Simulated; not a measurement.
Strain response of Hf$_{2}$Ni

All numbers below come from DFT PBEsol, scalar-relativistic, plane waves, PAW. (420 eV cutoff, 6×6×8 k-mesh, Gaussian smearing of 0.10 eV, no spin polarisation)

The relaxed crystal:

```yaml
crystal:
  lattice:
    - [6.34778, 0.00000, 0.00000]
    - [0.00000, 6.34778, 0.00000]
    - [0.00000, 0.00000, 5.14231]
  atoms:
    - { symbol: Hf, position: [0.16378, 0.66378, 0.50000] }
    - { symbol: Hf, position: [0.83622, 0.66378, 0.00000] }
    - { symbol: Hf, position: [0.83622, 0.33622, 0.50000] }
    - { symbol: Hf, position: [0.16378, 0.33622, 0.00000] }
    - { symbol: Hf, position: [0.66378, 0.16378, 0.00000] }
    - { symbol: Hf, position: [0.33622, 0.16378, 0.50000] }
    - { symbol: Hf, position: [0.33622, 0.83622, 0.00000] }
    - { symbol: Hf, position: [0.66378, 0.83622, 0.50000] }
    - { symbol: Ni, position: [0.00000, 0.00000, 0.75000] }
    - { symbol: Ni, position: [0.00000, 0.00000, 0.25000] }
    - { symbol: Ni, position: [0.50000, 0.50000, 0.25000] }
    - { symbol: Ni, position: [0.50000, 0.50000, 0.75000] }
```

Deformation: c alone is stretched, the rest of the cell is held and the atoms relax, all within the symmetry that the strain leaves. Energies are extrapolated to zero smearing.

Spin–orbit coupling is left out, which can shift energies with elements as heavy as these.

```
strain (%)  ΔE (meV/atom) a (Å) b (Å) c (Å)
      -6.0           41.0  6.348  6.348  4.834
      -4.0           17.1  6.348  6.348  4.937
      -2.0            4.0  6.348  6.348  5.039
      +0.0            0.0  6.348  6.348  5.142
      +2.0            3.8  6.348  6.348  5.245
      +4.0           14.3  6.348  6.348  5.348
      +6.0           30.4  6.348  6.348  5.451
```

What stiffness (1/V) d²E/dε² at zero strain does a cubic fit over all points give?

A cubic fit gives (1/V) d²E/dε² = 184 GPa at zero strain (the elastic constant along c at held a and b).

Wall time of the runs with 12 atoms in the input, where recorded: PBEsol single point, 1.8 min on one thread of Arm Neoverse V2; PBEsol relaxation (6 runs), 2.6 to 3.5 min each on one thread of Intel Xeon 6975P-C (Granite Rapids). Launch command: `dft run input.yaml --threads 1 --pin off --max-ram 2560MiB --backend cpu --events-out ev --progress --plain --runs-dir out`. This isn't a like-for-like benchmark. The hosts were shared with other jobs. The program was a development build.
